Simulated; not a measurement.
CsH: enthalpy against pressure

CsH, Pm-3m, a = 3.725 Å. This isn't the usual stable structure of the compound. The program: PBEsol, PAW, 420 eV, Γ-centred 8×8×8 mesh on 2 atoms, Gaussian smearing 0.02 eV; no spin polarisation. Cell and atoms are relaxed at each pressure, and no other structure is tried, so the rows at high pressure may lie past a change of phase. y is the enthalpy over the state at zero pressure; there V0 = 25.837 Å³/atom. The pressures are the targets, met within 0.02 GPa.

| P (GPa) | y (eV/atom) |
| --- | --- |
| 0.0 | 0.0000 |
| 3.0 | 0.4469 |
| 8.0 | 1.0958 |
| 15.0 | 1.8994 |
| 30.0 | ? |
| 60.0 | 5.9675 |

Question: Fit y = c1 P + c2 P² + c3 P³ to the other rows, say what c1 and c2 mean, and predict the missing value.

Answer: Least squares on the rows shown. y = 0.15248 P − 0.0020114 P² + 1.8794×10⁻⁵ P³. Since dH/dP = V, c1 is V0: 0.15248 eV/GPa × 160.2 = 24.427 Å³ against 25.837; c2 = −V0/(2B0) gives B0 = 38 GPa, where a Birch–Murnaghan fit to the volumes of the same runs (not shown) gives 14.6 GPa. The volume falls by 51 % over the range, most steeply at the start, which a cubic can't follow: here c1 isn't V0 and c2 doesn't give B0. Above P = −c2/(3 c3) = 36 GPa the cubic's slope, the volume, would rise with pressure, so the form fails there. At P = 30.0 the fit asked for gives 3.2716 eV/atom. The run gave 3.4047 eV/atom, so the fit is 0.1331 eV/atom too low, 2.2 % of the span of the series, against an rms of 0.0044 eV/atom on the fitted rows. With a term in P⁴ added, a fit to the same known rows (none to spare) predicts 3.6119 eV/atom, which misses by about as much or more on the other side: the known rows don't fix the higher terms.

Where the gap has closed, the smearing of 0.02 eV or less is narrow for a metal on this mesh. The mesh isn't the same in all rows (8×8×8, 10×10×10).

Run times: 11 of the runs behind this (inputs of 2 atoms) took 1.6 to 8.4 s of wall time each (median 3.7 s), on one thread (processor not recorded). Of these: PBEsol cell relaxation, 8.4 s. The program was a development build.
